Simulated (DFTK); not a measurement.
# K2Se (Fm-3m) in DFTK: reference runs

How does K2Se come out in PBE? The cell is run as given.

All numbers are computed with DFTK 0.8.2; they aren't measurements. Logs are shortened: lines on timing, memory, paths and dates and some standing lists are left out, and cuts for length are marked.

## Step 1: The structure

It takes space group Fm-3m (No. 225, cubic). Conventional cell: a = 7.676 Å, b = 7.676 Å, c = 7.676 Å, α = 90.00°, β = 90.00°, γ = 90.00°. Se (site symmetry m-3m) has 8 K at 3.32 Å as nearest neighbours. K (site symmetry -43m) has 4 Se at 3.32 Å as nearest neighbours.

## Step 2: Single point, PBE

File run.jl:

```julia
using DFTK
using PseudoPotentialData
using Unitful, UnitfulAtomic
using LinearAlgebra, Printf
include("save.jl")
disable_threading()

# lattice vectors are the columns
lattice = austrip(1u"Å") * [           0.0          3.838          3.838;
                    3.838            0.0          3.838;
                    3.838          3.838            0.0]
symbols   = [:Se, :K, :K]
positions = [[0.0, 0.0, 0.0],
             [0.75, 0.75, 0.75],
             [0.25, 0.25, 0.25]]
pseudopotentials = PseudoFamily("dojo.nc.sr.pbe.v0_4_1.standard.upf")
elements = Dict(s => ElementPsp(s, pseudopotentials) for s in unique(symbols))
atoms    = [elements[s] for s in symbols]

build_model(lattice, positions; symmetries=true) =
    model_DFT(lattice, atoms, positions;
              functionals=PBE(),
              temperature=austrip(0.05u"eV"),
              smearing=Smearing.FermiDirac(),
              symmetries)
Ecut  = 43.0  # hartree
kgrid = [6, 6, 6]
tol   = 1e-6
to_GPa = ustrip(uconvert(u"GPa", 1u"hartree/bohr^3"))

model = build_model(lattice, positions)
basis = PlaneWaveBasis(model; Ecut, kgrid)
display(basis)
scfres = self_consistent_field(basis;
                               tol,
                               nbandsalg=AdaptiveBands(model; n_bands_converge=22))
display(scfres.energies)
@printf "Fermi level: %.6f eV\n" ustrip(auconvert(u"eV", something(scfres.εF, NaN)))
forces = compute_forces_cart(scfres)
println("Forces (eV/Å)")
for (s, f) in zip(symbols, forces)
    @printf "%-3s %12.6f %12.6f %12.6f\n" s ustrip.(auconvert.(u"eV/Å", f))...
end
stress = compute_stresses_cart(scfres)
println("Stress (GPa)")
display(round.(stress * to_GPa; digits=4))
println("Levels at the first k-point (eV): ", round.(ustrip.(auconvert.(u"eV", scfres.eigenvalues[1][1:scfres.n_bands_converge])); digits=4))
save_scf!(scfres; forces, stress)
```

Potentials or basis: dojo.nc.sr.pbe.v0_4_1.standard.upf (PBE).

Run with:

```bash
> julia --threads=1 run.jl  # save.jl only writes the numbers to a file and isn't shown; printed stress counts tension as positive; times include loading and compiling
```

What it wrote:

```text
PlaneWaveBasis discretization:

    Ecut                 : 43.0 Ha
    fft_size             : (64, 64, 64), 262144 total points
    kgrid                : MonkhorstPack([6, 6, 6])
    num.   red. kpoints  : 216
    num. irred. kpoints  : 16

    Discretized Model(gga_x_pbe+gga_c_pbe, 3D):
        lattice (in Bohr)    : [0         , 7.25277   , 7.25277   ]
                               [7.25277   , 0         , 7.25277   ]
                               [7.25277   , 7.25277   , 0         ]
        unit cell volume     : 763.03 Bohr³

        atoms                : K₂Se
        pseudopot. family    : PseudoFamily("dojo.nc.sr.pbe.v0_4_1.standard.upf")

        num. electrons       : 34
        spin polarization    : none
        temperature          : 0.0018375 Ha
        smearing             : DFTK.Smearing.FermiDirac()

        terms                : Kinetic()
                               AtomicLocal()
                               AtomicNonlocal()
                               Ewald(nothing)
                               PspCorrection()
                               Hartree()
                               Xc(gga_x_pbe, gga_c_pbe)
                               Entropy()
n     Energy            log10(ΔE)   log10(Δρ)   Diag   Δtime
---   ---------------   ---------   ---------   ----   ------
  1   -181.4514961194                   -0.85    7.9    33.8s
  2   -181.4664836672       -1.82       -1.35    2.7    14.5s
  3   -181.4682410664       -2.76       -1.64    4.8    18.9s
  4   -181.4682964903       -4.26       -2.20    1.1    11.9s
  5   -181.4683208654       -4.61       -2.84    4.0    18.2s
  6   -181.4683246117       -5.43       -3.53    6.2    19.3s
  7   -181.4683250407       -6.37       -3.76    5.1    20.2s
  8   -181.4683250852       -7.35       -4.28    5.0    16.0s
  9   -181.4683250984       -7.88       -4.69    6.2    16.9s
 10   -181.4683250998       -8.84       -5.16    6.1    19.2s
 11   -181.4683250999      -10.36       -5.57    4.1    16.2s
 12   -181.4683250999      -11.22       -6.58    3.9    14.3s
Energy breakdown (in Ha):
    Kinetic             98.9982455
    AtomicLocal         -174.5005384
    AtomicNonlocal      -44.6211701
    Ewald               -88.0672003
    PspCorrection       2.0667268
    Hartree             61.7235106
    Xc                  -37.0678992
    Entropy             -0.0000000

    total               -181.468325099891
Fermi level: 2.414927 eV
Forces (eV/Å)
Se      0.000000     0.000000    -0.000000
K       0.000000     0.000000     0.000000
K      -0.000000    -0.000000    -0.000000
Stress (GPa)
3×3 StaticArraysCore.SMatrix{3, 3, Float64, 9} with indices SOneTo(3)×SOneTo(3):
 -0.4534   0.0      0.0
  0.0     -0.4534   0.0
  0.0      0.0     -0.4534
Levels at the first k-point (eV): [-43.5471, -43.5471, -43.5471, -43.5444, -43.5444, -28.0044, -27.9499, -11.5796, -11.5796, -11.5796, -11.4019, -11.4019, -11.4019, -8.6852, 1.2044, 1.2044, 1.2044, 3.4911, 6.6631, 6.6631, 8.6664, 8.6664]
```

It took 6.7 min on 1 thread of AMD EPYC 7R43 (Zen 3), shared host; peak memory 2.3 GiB.

Results:

```yaml
Free_energy: -4938.0047 eV
Pressure: 0.5 GPa
Band_gap_on_the_k_mesh: 2.15 eV, indirect (least direct gap 2.29 eV)
```

A k mesh can miss the band edges. A hybrid or GW would open this gap; PBE tends to underestimate it.
